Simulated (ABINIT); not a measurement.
# GaAs (Pmm2) in ABINIT: further runs

The runs below take GaAs through single point, with PBE0, B3LYP, HSE03(Libxc), PBE0-1/3.

Program: ABINIT 10.8.3 (patched build). These are calculated values, not measurements. Logs are shortened: lines on timing, memory, paths and dates and some standing lists are left out, and cuts for length are marked. The log counts tension as positive stress, the text compression.

**1. Starting point**

The structure is orthorhombic, space group Pmm2 (No. 25). Conventional cell: a = 2.675 Å, b = 5.269 Å, c = 2.822 Å, α = 90.00°, β = 90.00°, γ = 90.00°. As (site symmetry mm2) has 4 As at 2.68 to 2.82 Å and 2 Ga at 2.82 Å as nearest neighbours. Ga (site symmetry mm2) is surrounded by 4 Ga at 2.68 to 2.82 Å and 2 As at 2.82 Å.

Measurements of this composition are mostly on another form, of space group No. 216.

**2. Single point, PBE0**

run.abi reads:

```
pp_dirpath "./"
pseudos "33_As_15_1.8_2.1_pbe_n_v1.0.psp8, 31_Ga_13_1.9_2.4_pbe_n_v1.0.psp8"

acell 3*1.0 Angstrom
rprim
     2.6750630000     0.0000000000     0.0000000000
     0.0000000000     5.2694780000     0.0000000000
     0.0000000000     0.0000000000     2.8221000000
ntypat 2
znucl 33 31
natom 2
typat 1 2
xred
     0.0000000000     0.0000000000     0.0006130000
     0.0000000000     0.5000000000     0.6493870000
chkprim 0
chksymtnons 0
tolsym 1.0e-6

ecut 816.341587 eV

kptopt 1
ngkpt 3 2 3
nshiftk 1
shiftk 0.0 0.0 0.0

ixc 41

nband 18
occopt 3
tsmear 0.05 eV

nstep 60
toldfe 1.0e-7

iomode 3
prtwf 0
prtden 0
prteig 0
prtebands 0
enunit 1
prtvol 2
```

Potentials or basis: SPMS NC PBE v1.0.

The run is started by

```console
mpirun --bind-to none -np 4 abinit run.abi > log 2>&1
```

run.abo:

```text
.Version 10.8.3 of ABINIT
 Symmetries : space group Pm m 2 (# 25); Bravais oP (primitive ortho.)
================================================================================
 Values of the parameters that define the memory need of the present run
     intxc =       0    ionmov =       0      iscf =       7    lmnmax =       6
     lnmax =       6     mgfft =      50  mpssoang =       3    mqgrid =    3001
     natom =       2  nloc_mem =       1    nspden =       1   nspinor =       1
    nsppol =       1      nsym =       4    n1xccc =    2501    ntypat =       2
    occopt =       3   xclevel =       2
       mpw =        2124          nfft =       40500          nkpt =           8
================================================================================
================================================================================

--------------------------------------------------------------------------------
------------- Echo of variables that govern the present computation ------------
--------------------------------------------------------------------------------
 -outvars: echo values of preprocessed input variables --------
            acell      1.8897261259E+00  1.8897261259E+00  1.8897261259E+00 Bohr
              amu      7.49215900E+01  6.97230000E+01
          chkprim           0
      chksymtnons           0
             ecut      3.00000000E+01 Hartree
           enunit           1
              ixc          41
         kptrlatt        3    0    0      0    2    0      0    0    3
          kptrlen      1.51654093E+01
            natom           2
            nband          18
          nbandhf          18
            ngfft          27      50      30
             nkpt           8
           nkpthf          18
            nstep          60
             nsym           4
           ntypat           2
           occopt           3
           prtden           0
        prtebands           0
           prteig           0
           prtvol           2
            prtwf           0
            rprim      2.6750630000E+00  0.0000000000E+00  0.0000000000E+00
                       0.0000000000E+00  5.2694780000E+00  0.0000000000E+00
                       0.0000000000E+00  0.0000000000E+00  2.8221000000E+00
          spgroup          25
           toldfe      1.00000000E-07 Hartree
           tolsym      1.00000000E-06
           tsmear      1.83746611E-03 Hartree
            typat      1  2
          usefock           1
           xangst      0.0000000000E+00  0.0000000000E+00  1.7299473000E-03
                       0.0000000000E+00  2.6347390000E+00  1.8326350527E+00
            xcart      0.0000000000E+00  0.0000000000E+00  3.2691266093E-03
                       0.0000000000E+00  4.9789351232E+00  3.4631783383E+00
             xred      0.0000000000E+00  0.0000000000E+00  6.1300000000E-04
                       0.0000000000E+00  5.0000000000E-01  6.4938700000E-01
            znucl       33.00000   31.00000
[... 179 lines left out ...]
  11.75811   14.86272
 kpt#   3, nband= 18, wtk=  0.05556, kpt=  0.0000  0.5000  0.0000 (reduced coord)
 -31.82260  -31.74734  -31.68142  -31.66241  -31.53656  -13.24546  -12.91113  -12.67878
 -12.67050  -12.65950  -10.18801   -7.02418    4.79282    5.77648   10.30857   12.24081
  13.47088   15.69313
 kpt#   4, nband= 18, wtk=  0.11111, kpt=  0.3333  0.5000  0.0000 (reduced coord)
 -31.80992  -31.74314  -31.71741  -31.58104  -31.57399  -12.99632  -12.84618  -12.81529
 -12.72755  -12.65694   -7.87752   -4.72442    1.31056    4.16932    7.39531    8.07269
  11.90453   15.85986
 kpt#   5, nband= 18, wtk=  0.11111, kpt=  0.0000  0.0000  0.3333 (reduced coord)
 -31.80347  -31.77160  -31.67715  -31.61984  -31.55747  -13.14741  -12.81876  -12.76304
 -12.72853  -12.65534   -8.55794   -3.11707    0.40697    0.42189    5.72293    8.74193
  13.35268   17.03546
 kpt#   6, nband= 18, wtk=  0.22222, kpt=  0.3333  0.0000  0.3333 (reduced coord)
 -31.78014  -31.76911  -31.71764  -31.59814  -31.53552  -12.96328  -12.82247  -12.78012
 -12.73987  -12.69595   -6.28293   -0.67240    2.24491    2.48338    2.75688    7.43748
   9.30538   10.91274
 kpt#   7, nband= 18, wtk=  0.11111, kpt=  0.0000  0.5000  0.3333 (reduced coord)
 -31.79815  -31.77023  -31.67831  -31.62031  -31.55803  -13.14482  -12.82445  -12.76202
 -12.70676  -12.65227   -8.11618   -4.92847    0.56132    2.59158    7.06874    8.11366
  13.50031   15.73796
 kpt#   8, nband= 18, wtk=  0.22222, kpt=  0.3333  0.5000  0.3333 (reduced coord)
 -31.77800  -31.76888  -31.71773  -31.59871  -31.53597  -12.96393  -12.82817  -12.78752
 -12.73614  -12.68403   -5.97835   -2.41571    2.26117    3.15362    5.01128    7.47564
   9.34784   10.28160
 Total charge density [el/Bohr^3]
)     Maximum=    1.7174E+00  at reduced coord.    0.8519    0.0000    0.9667
)Next maximum=    1.7174E+00  at reduced coord.    0.1481    0.0000    0.9667
)     Minimum=    1.0049E-03  at reduced coord.    0.0000    0.0000    0.0000
)Next minimum=    3.2577E-03  at reduced coord.    0.0000    0.5000    0.6333
   Integrated=    2.8000E+01

--- !EnergyTerms
iteration_state     : {dtset: 1, }
comment             : Components of total free energy in Hartree
kinetic             :  1.18383491888795E+02
hartree             :  4.22544796987228E+01
xc                  : -3.57206894680818E+01
Ewald energy        : -1.09408504955627E+02
psp_core            :  6.79580160230952E+00
local_psp           : -1.10343804958229E+02
non_local_psp+x     : -8.39026173960859E+01
internal            : -1.71941843588196E+02
'-kT*entropy'       : -2.83041174195470E-04
total_energy        : -1.71942126629370E+02
...

--- !EnergyTermsDC
iteration_state     : {dtset: 1, }
comment             : '"Double-counting" decomposition of free energy'
band_energy         : -1.68552465803126E+01
Ewald energy        : -1.09408504955627E+02
psp_core            :  6.79580160230952E+00
xc_dc               : -5.24741962644471E+01
internal            : -1.71942146198077E+02
'-kT*entropy'       : -2.83041174195470E-04
total_energy_dc     : -1.71942429239252E+02
...

 Cartesian components of stress tensor (hartree/bohr^3)
  sigma(1 1)= -4.12470312E-04  sigma(3 2)=  0.00000000E+00
  sigma(2 2)=  1.16184229E-03  sigma(3 1)=  0.00000000E+00
  sigma(3 3)= -3.64324746E-05  sigma(2 1)=  0.00000000E+00

-Cartesian components of stress tensor (GPa)         [Pressure= -6.9918E+00 GPa]
- sigma(1 1)= -1.21352955E+01  sigma(3 2)=  0.00000000E+00
- sigma(2 2)=  3.41825802E+01  sigma(3 1)=  0.00000000E+00
- sigma(3 3)= -1.07188041E+00  sigma(2 1)=  0.00000000E+00

== END DATASET(S) ==============================================================
================================================================================

 -outvars: echo values of variables after computation  --------
            acell      1.8897261259E+00  1.8897261259E+00  1.8897261259E+00 Bohr
           etotal     -1.7194212663E+02
            fcart     -0.0000000000E+00 -0.0000000000E+00 -5.6223545797E-03
                      -0.0000000000E+00 -0.0000000000E+00  5.6223545797E-03
            rprim      2.6750630000E+00  0.0000000000E+00  0.0000000000E+00
                       0.0000000000E+00  5.2694780000E+00  0.0000000000E+00
                       0.0000000000E+00  0.0000000000E+00  2.8221000000E+00
           strten     -4.1247031191E-04  1.1618422856E-03 -3.6432474578E-05
                       0.0000000000E+00  0.0000000000E+00  0.0000000000E+00
           xangst      0.0000000000E+00  0.0000000000E+00  1.7299473000E-03
                       0.0000000000E+00  2.6347390000E+00  1.8326350527E+00
             xred      0.0000000000E+00  0.0000000000E+00  6.1300000000E-04
                       0.0000000000E+00  5.0000000000E-01  6.4938700000E-01
 Calculation completed.
```

Run time: 8.9 min. Hardware: 4 MPI ranks of Arm Neoverse N1, shared host; peak memory 0.32 GiB.

These settings aren't checked as converged: the numbers below hold their error.

What came out:

- Free energy: -4678.7836 eV
- Largest force: 0.289 eV/Å
- Band gap on the k mesh: none (metal or under the smearing width)
- Valence electrons inside the program's atomic spheres: As 12.29; Ga 10.71

Caveat: the k mesh is coarse (spacing up to 0.78 Å⁻¹), so the values aren't converged, least of all with exact exchange; exact exchange is summed on a coarse mesh, which widens gaps by tenths of an eV; the cutoff is too short for stress, so the log's stress isn't used; the potentials were made for another functional, which shifts forces and pressure.

**3. Single point, B3LYP**

run.abi reads:

```
# Pseudopotentials
pp_dirpath "./"
pseudos "As_ONCV_PBE-1.2.upf, Ga_ONCV_PBE-1.2.upf"

# Structure
acell 5.0551364361 9.9578702397 5.3329960963
rprim
     1.0000000000     0.0000000000     0.0000000000
     0.0000000000     1.0000000000     0.0000000000
     0.0000000000     0.0000000000     1.0000000000
ntypat 2
znucl 33 31
natom 2
typat 1 2
xcart
     0.0000000000     0.0000000000     0.0032691266
     0.0000000000     4.9789351199     3.4631783360
chkprim 0
chksymtnons 0
tolsym 1.0e-6

# Plane-wave basis
ecut 46.0

# k points
kptopt 1
ngkpt 3 2 3
nshiftk 1
shiftk 0.0 0.0 0.0

# Exchange and correlation
ixc -402

# Bands and occupations
nband 13
occopt 3
tsmear 0.00183747

# SCF cycle
nstep 60
toldfe 1.0e-7

# Output
iomode 3
prtwf 0
prteig 0
prtebands 0
prtvol 2
prtden 1
prtvha 1
prtvclmb 1
prtpot 1
prtelf 1
```

Potentials or basis: SG15 NC PBE v1.2.

The run is started by

```console
mpirun --bind-to none -np 4 abinit run.abi > log 2>&1
```

run.abo:

```text
.Version 10.8.3 of ABINIT
 Symmetries : space group Pm m 2 (# 25); Bravais oP (primitive ortho.)
================================================================================
 Values of the parameters that define the memory need of the present run
     intxc =       0    ionmov =       0      iscf =       7    lmnmax =       6
     lnmax =       6     mgfft =      64  mpssoang =       3    mqgrid =    3041
     natom =       2  nloc_mem =       1    nspden =       1   nspinor =       1
    nsppol =       1      nsym =       4    n1xccc =       0    ntypat =       2
    occopt =       3   xclevel =       2
       mpw =        4010          nfft =       73728          nkpt =           8
================================================================================
================================================================================

--------------------------------------------------------------------------------
------------- Echo of variables that govern the present computation ------------
--------------------------------------------------------------------------------
 -outvars: echo values of preprocessed input variables --------
            acell      5.0551364361E+00  9.9578702397E+00  5.3329960963E+00 Bohr
              amu      7.49215900E+01  6.97230000E+01
          chkprim           0
      chksymtnons           0
             ecut      4.60000000E+01 Hartree
              ixc        -402
         kptrlatt        3    0    0      0    2    0      0    0    3
          kptrlen      1.51654093E+01
            natom           2
            nband          13
          nbandhf          13
            ngfft          32      64      36
[... 260 lines left out ...]
psp_core            :  2.16578738332020E+00
local_psp           : -6.28809602148543E+01
non_local_psp+x     : -4.26240068320688E+01
internal            : -7.16341838281432E+01
'-kT*entropy'       : -4.33393796078728E-05
total_energy        : -7.16342271675228E+01
...

--- !EnergyTermsDC
iteration_state     : {dtset: 1, }
comment             : '"Double-counting" decomposition of free energy'
band_energy         : -4.21002299915137E+00
Ewald energy        : -4.78752516093387E+01
psp_core            :  2.16578738332020E+00
xc_dc               : -2.17146224088007E+01
internal            : -7.16341096339705E+01
'-kT*entropy'       : -4.33393796078728E-05
total_energy_dc     : -7.16341529733501E+01
...

 Cartesian components of stress tensor (hartree/bohr^3)
  sigma(1 1)= -4.93313884E-04  sigma(3 2)=  0.00000000E+00
  sigma(2 2)=  6.85134973E-04  sigma(3 1)=  0.00000000E+00
  sigma(3 3)= -3.28301365E-04  sigma(2 1)=  0.00000000E+00

-Cartesian components of stress tensor (GPa)         [Pressure=  1.3385E+00 GPa]
- sigma(1 1)= -1.45137956E+01  sigma(3 2)=  0.00000000E+00
- sigma(2 2)=  2.01573668E+01  sigma(3 1)=  0.00000000E+00
- sigma(3 3)= -9.65895962E+00  sigma(2 1)=  0.00000000E+00

== END DATASET(S) ==============================================================
================================================================================

 -outvars: echo values of variables after computation  --------
            acell      5.0551364361E+00  9.9578702397E+00  5.3329960963E+00 Bohr
           etotal     -7.1634227168E+01
            fcart     -0.0000000000E+00 -0.0000000000E+00 -5.7722502837E-03
                      -0.0000000000E+00 -0.0000000000E+00  5.7722502837E-03
           strten     -4.9331388434E-04  6.8513497299E-04 -3.2830136459E-04
                       0.0000000000E+00  0.0000000000E+00  0.0000000000E+00
           xangst      0.0000000000E+00  0.0000000000E+00  1.7299472951E-03
                       0.0000000000E+00  2.6347389982E+00  1.8326350515E+00
             xred      0.0000000000E+00  0.0000000000E+00  6.1299999868E-04
                       0.0000000000E+00  5.0000000000E-01  6.4938700000E-01
 Calculation completed.
```

It took 6.1 min on 4 MPI ranks of Arm Neoverse N1, shared host; peak memory 0.36 GiB.

The run converged, but some of its settings lie outside the range that counts as converged, so its numbers aren't taken as properties of the crystal.

What came out:

- Free energy: -1949.2666 eV
- Largest force: 0.297 eV/Å
- Band gap on the k mesh: none (metal or under the smearing width)
- Valence electrons inside the program's atomic spheres: As 2.37; Ga 10.76

Caveat: the k mesh is coarse (spacing up to 0.78 Å⁻¹), so the values aren't converged, least of all with exact exchange; exact exchange is summed on a coarse mesh, which widens gaps by tenths of an eV; the cutoff is too short for stress, so the log's stress isn't used; the potentials were made for another functional, which shifts forces and pressure.

(Part 1 of 2 ends here.)
